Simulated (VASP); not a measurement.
# GaAs (Imm2) in VASP: notebook

One crystal, GaAs, is run at these levels: r2SCAN; tasks: single point.

All numbers are computed with VASP 6.6.1; they aren't measurements. Logs are shortened: lines on timing, memory, paths and dates and some standing lists are left out, and cuts for length are marked.

**1. The crystal as given**

It takes space group Imm2 (No. 44, orthorhombic). Conventional cell: a = 4.956 Å, b = 5.263 Å, c = 2.970 Å, α = 90.00°, β = 90.00°, γ = 90.00°. Around As (site symmetry mm2) lie 4 Ga at 2.67 to 2.69 Å and 2 As at 2.97 Å. Around Ga (site symmetry mm2) lie 4 As at 2.67 to 2.69 Å and 2 Ga at 2.97 Å.

Measurements of this composition are mostly on another form, of space group No. 216.

**2. Single point, r2SCAN**

Input file INCAR:

```
ADDGRID  = F            
ALGO     = Normal         # electronic algorithm
EDIFF    = 1E-6           # SCF threshold, eV
ENCUT    = 350            # plane-wave cutoff, eV
ISIF     = 2              # what is computed and relaxed
ISMEAR   = 0              # smearing method
LASPH    = T              # aspherical terms in the spheres
LCHARG   = F              # write CHGCAR
LMIXTAU  = T            
LREAL    = F              # projectors in reciprocal space
LWAVE    = F              # write WAVECAR
METAGGA  = R2SCAN         # meta-GGA
NBANDS   = 16             # bands
NELM     = 100            # most SCF steps
PREC     = Accurate       # precision mode
SIGMA    = 0.05           # smearing width, eV
```

Input file KPOINTS:

```
k-points
0
Gamma
  4 4 4
```

Input file POSCAR:

```
GaAs
1.0
   -2.4780500000      2.6317040000      1.4848330000
    2.4780500000     -2.6317040000      1.4848330000
    2.4780500000      2.6317040000     -1.4848330000
As Ga
1 1
Direct
    0.9352960000      0.9226170000     -0.0160280000
    0.5929210000      0.1123900000      0.5106690000
```

Potentials or basis: VASP PAW PBE potentials, release 64 (As, Ga_d).

Launch:

```sh
cat potpaw_PBE.64/As/POTCAR potpaw_PBE.64/Ga_d/POTCAR > POTCAR
mpirun -np 1 vasp_std > vasp.out
```

OUTCAR:

```text
EDIFF = 1E-6
   ENCUT = 350
   ISIF = 2
   ISMEAR = 0
   LASPH = T
   LREAL = F
   METAGGA = R2SCAN
   NELM = 100
   PREC = Accurate

 Found     36 irreducible k-points:

 Following reciprocal coordinates:
            Coordinates               Weight
  0.000000  0.000000  0.000000      1.000000
  0.250000  0.000000  0.000000      2.000000
  0.000000  0.250000 -0.250000      2.000000
  0.500000  0.000000  0.000000      1.000000
  0.000000  0.500000  0.500000      1.000000
  0.000000  0.250000 -0.000000      2.000000
   k-points           NKPTS =     36   k-points in BZ     NKDIM =     36   number of bands    NBANDS=     16
   number of dos      NEDOS =    301   number of ions     NIONS =      2
   total plane-waves  NPLWV =  13824
   dimension x,y,z NGX =    24 NGY =   24 NGZ =   24
   dimension x,y,z NGXF=    48 NGYF=   48 NGZF=   48
   ions per type =               1   1
   NGX,Y,Z   is equivalent  to a cutoff of  10.21, 10.21, 10.21 a.u.
   NGXF,Y,Z  is equivalent  to a cutoff of  20.42, 20.42, 20.42 a.u.
 SYSTEM =  unknown system
   PREC   = accura    normal or accurate (medium, high low for compatibility)
   ISTART =      0    job   : 0-new  1-cont  2-samecut
   ICHARG =      2    charge: 1-file 2-atom 10-const
   ISPIN  =      1    spin polarized calculation?
   LNONCOLLINEAR =      F non collinear calculations
   LSORBIT =      F    spin-orbit coupling
   LASPH  =      T    aspherical Exc in radial PAW
   ENCUT  =  350.0 eV  25.72 Ry    5.07 a.u.   5.96  5.96  5.96*2*pi/ulx,y,z
   NELM   =    100;   NELMIN=  2; NELMDL= -5     # of ELM steps
   EDIFF  = 0.1E-05   stopping-criterion for ELM
   LREAL  =      F    real-space projection
   EDIFFG = 0.1E-04   stopping-criterion for IOM
   NSW    =      0    number of steps for IOM
   IBRION =     -1    ionic relax: 0-MD 1-quasi-New 2-CG
   NFREE  =      0    steps in history (QN), initial steepest desc. (CG)
   ISIF   =      2    stress and relaxation
   ISYM   =      2    0-nonsym 1-usesym 2-fastsym
   POTIM  = 0.5000    time-step for ionic-motion
   TEBEG  =    0.0;   TEEND  =   0.0 temperature during run
   PSTRESS=    0.0 pullay stress
   NELECT =      18.0000    total number of electrons
   NUPDOWN=      -1.0000    fix difference up-down
   EMIN   =  10.00;   EMAX   =-10.00  energy-range for DOS
   EFERMI =   0.00;   METHOD = LEGACY
   ISMEAR =     0;   SIGMA  =   0.05  broadening in eV -4-tet -1-fermi 0-gaus
   EFERMI_NEDOS =   21; number of points for ismear=-14 and -15
   IALGO  =     38    algorithm
   IMIX   =      4    mixing-type and parameters
     AMIX     =   0.40;   BMIX     =  1.00
     AMIX_MAG =   1.60;   BMIX_MAG =  1.00
  volume/ion in A,a.u.               =      19.37       130.69
  Fermi-wavevector in a.u.,A,eV,Ry     =   1.268053  2.396273 21.877605  1.607959
  Thomas-Fermi vector in A             =   2.401168
   LORBIT       =      0    0 simple, 1 ext, 2 COOP (PROOUT), +10 PAW based schemes
   METAGGA = R2SCAN    functional components
   LHFCALC =     F    Hartree Fock is set to
   AEXX    =    0.0000 exact exchange contribution
   IVDW    =     0    specifies the selected vdW correction
   LEPSILON=     F    determine dielectric tensor
   LRPA    =     F    only Hartree local field effects (RPA)
 non-spin polarized calculation
 Gauss-broadening in eV      SIGMA  =   0.05
  energy-cutoff  :      350.00
  volume of cell :       38.73
 maximum number of plane-waves:       592
   NGX = 11   NGY = 11   NGZ = 11

 number of electron      18.0000004 magnetization

 Free energy of the ion-electron system (eV)
  ---------------------------------------------------
  ext. energy  EPLUGINS =         0.00000000
  ---------------------------------------------------
  free energy    TOTEN  =       -26.12202881 eV

  energy without entropy =      -26.12068603  energy(sigma->0) =      -26.12135742

 E-fermi :   5.0030     XC(G=0): -11.4462

 val. band max:        4.9569722777   @ k =   0.0000  -0.0000   0.5000
 cond. band min:       5.0472836813   @ k =   0.0000   0.2500  -0.2500
 fundamental gap:      0.0903114035
 Fermi energy:         5.0030019075

 k-point     1 :       0.0000    0.0000    0.0000
  band No.  band energies     occupation
      1     -10.2417      2.00000
      2     -10.0900      2.00000
      3     -10.0875      2.00000
      4     -10.0472      2.00000
      5     -10.0319      2.00000
      6      -8.5404      2.00000
      7       2.4908      2.00000
      8       3.0103      2.00000
      9       3.4247      2.00000
     10       9.7804      0.00000
     11      10.0548      0.00000
     12      13.6227      0.00000
     13      14.6367      0.00000
     14      15.1094      0.00000
     15      16.6707      0.00000
     16      17.8208      0.00000

 k-point     2 :       0.2500    0.0000    0.0000
  band No.  band energies     occupation
      1     -10.1360      2.00000
      2     -10.1094      2.00000
      3     -10.0976      2.00000
      4     -10.0755      2.00000
      5     -10.0615      2.00000
      6      -7.2414      2.00000
      7       1.2186      2.00000
      8       3.2100      2.00000
      9       5.0600      0.10695
     10       6.3982      0.00000
     11       9.4346      0.00000
     12      10.6094      0.00000
     13      11.5366      0.00000
     14      12.7503      0.00000
     15      14.4579      0.00000
     16      19.3530      0.00000

 k-point     3 :       0.0000    0.2500   -0.2500
  band No.  band energies     occupation
      1     -10.1366      2.00000
      2     -10.1088      2.00000
      3     -10.0978      2.00000
      4     -10.0747      2.00000
      5     -10.0622      2.00000
      6      -7.2431      2.00000
      7       1.2295      2.00000
      8       3.2160      2.00000
      9       5.0473      0.21040
     10       6.4045      0.00000
     11       9.4323      0.00000
     12      10.5586      0.00000
     13      11.5322      0.00000
     14      12.7871      0.00000
     15      14.4724      0.00000
     16      19.3502      0.00000

 k-point     4 :       0.5000    0.0000    0.0000
  band No.  band energies     occupation
      1     -10.1721      2.00000
      2     -10.1410      2.00000
      3     -10.1077      2.00000
      4     -10.0393      2.00000
      5      -9.9967      2.00000
      6      -4.7560      2.00000
      7      -0.9825      2.00000
      8       3.4370      2.00000
      9       3.8115      2.00000
     10       4.8225      2.00000
     11       7.9158      0.00000
     12       9.1941      0.00000
     13      10.8308      0.00000
     14      15.7944      0.00000
     15      17.5358      0.00000
     16      18.3543      0.00000

 k-point     5 :       0.0000    0.5000    0.5000
  band No.  band energies     occupation
      1     -10.1717      2.00000
      2     -10.1420      2.00000
      3     -10.1069      2.00000
      4     -10.0400      2.00000
      5      -9.9965      2.00000
      6      -4.7676      2.00000
      7      -0.9525      2.00000
      8       3.4221      2.00000
      9       3.8220      2.00000
     10       4.8254      2.00000
     11       7.8817      0.00000
     12       9.2435      0.00000
     13      10.7454      0.00000
     14      15.8050      0.00000
     15      17.5834      0.00000
     16      18.3909      0.00000

 k-point     6 :       0.0000    0.2500   -0.0000
  band No.  band energies     occupation
      1     -10.1482      2.00000
      2     -10.1074      2.00000
      3     -10.0872      2.00000
      4     -10.0845      2.00000
      5     -10.0570      2.00000
      6      -7.1863      2.00000
      7       0.9369      2.00000
      8       3.1740      2.00000
      9       4.9505      1.86241
     10       6.4856      0.00000
     11       9.1915      0.00000
     12      11.3131      0.00000
     13      12.3185      0.00000
     14      13.1002      0.00000
     15      15.5356      0.00000
     16      16.3763      0.00000

 [... further k-points ...]
[... 5 lines left out ...]
  --------------------------------------------------------------------------------------
  -------------------------------------------------------------------------------------
  Total       -0.4965291     -2.4617711      0.4535438     -0.0122686      0.0002623      0.3394175
  in kB      -20.5385876   -101.8294832     18.7605322     -0.5074809      0.0108485     14.0397753
  external PRESSURE =     -34.5358462 kB  Pullay stress =       0.0000000 kB

 VOLUME and BASIS-vectors are now :
 -----------------------------------------------------------------------------
  energy-cutoff  :      350.00
  volume of cell :       38.73
      direct lattice vectors                 reciprocal lattice vectors
    -2.478050000  2.631704000  1.484833000     0.000000000  0.189990972  0.336738206
     2.478050000 -2.631704000  1.484833000     0.201771554  0.000000000  0.336738206
     2.478050000  2.631704000 -1.484833000     0.201771554  0.189990972  0.000000000

 POSITION                                       TOTAL-FORCE (eV/Angst)
 -----------------------------------------------------------------------------------
      2.40691      2.62289      1.29766         0.299680     -0.031642      0.034193
      0.07468      2.60855      0.28901        -0.299680      0.031642     -0.034193
 -----------------------------------------------------------------------------------
    total drift:                                0.006314     -0.003005      0.003176

  FREE ENERGIE OF THE ION-ELECTRON SYSTEM (eV)
  ---------------------------------------------------
  free  energy   TOTEN  =       -26.1220288121 eV

  energy  without entropy=      -26.1206860274  energy(sigma->0) =      -26.12135742
```

Wall time 23 s (1 thread of Intel Xeon 6975P-C (Granite Rapids), shared host); peak memory 0.14 GiB.

The run converged, but some of its settings lie outside the range that counts as converged, so its numbers aren't taken as properties of the crystal.

What came out:

| Quantity | Value |
| --- | --- |
| Free energy | -26.1220 eV |
| Pressure | -3.5 GPa |
| Largest force | 0.303 eV/Å |
| Band gap on the k mesh | none (metal or under the smearing width) |

Caveat: the k mesh is coarse (spacing up to 0.62 Å⁻¹), so the values aren't converged; the cutoff is under 1.25 times the usual one of these potentials, so pressure, stress and relaxed cells hold a basis-set (Pulay) error; the PAW data sets were made with another functional, which shifts forces and pressure a little.

**3. Single point, r2SCAN**

INCAR, as its differences from that of step 2:

```diff
@@ -3,3 +3,3 @@
 EDIFF    = 1E-6           # SCF threshold, eV
-ENCUT    = 350            # plane-wave cutoff, eV
+ENCUT    = 400            # plane-wave cutoff, eV
 ISIF     = 2              # what is computed and relaxed
```

KPOINTS is that of step 2.

Input file POSCAR:

```
GaAs
1.0
   -2.4780500000      2.6317040000      1.4848330000
    2.4780500000     -2.6317040000      1.4848330000
    2.4780500000      2.6317040000     -1.4848330000
As Ga
1 1
Direct
    0.9524160000      0.9524160000      0.0000000000
    0.6020630000      0.1020630000      0.5000000000
```

Potentials or basis: VASP PAW PBE potentials, release 64 (As, Ga_d).

Launch:

```sh
cat potpaw_PBE.64/As/POTCAR potpaw_PBE.64/Ga_d/POTCAR > POTCAR
mpirun -np 1 vasp_std > vasp.out
```

Run time: 32 s. Hardware: 1 thread of Intel Xeon 6975P-C (Granite Rapids), shared host; peak memory 0.16 GiB.

These settings aren't checked as converged: the numbers below hold their error.

What came out:

```yaml
Free_energy: -26.1423 eV
Pressure: -4.2 GPa
Largest_force: 0.077 eV/Å
Band_gap_on_the_k_mesh: none (metal or under the smearing width)
```

Caveat: the k mesh is coarse (spacing up to 0.62 Å⁻¹), so the values aren't converged; the PAW data sets were made with another functional, which shifts forces and pressure a little.

**4. For comparison**

An earlier run on the cell as given: functional PBE; potentials or basis VASP PAW PBE potentials, release 64 (As, Ga_d); cutoff 520 eV; k mesh 10 × 10 × 10; occupations fermi-dirac, width 0.05 eV; no spin polarisation.

* Pressure: 0.0 GPa
* Largest force: 0.014 eV/Å
* Band gap on the k mesh: none (metal or under the smearing width)
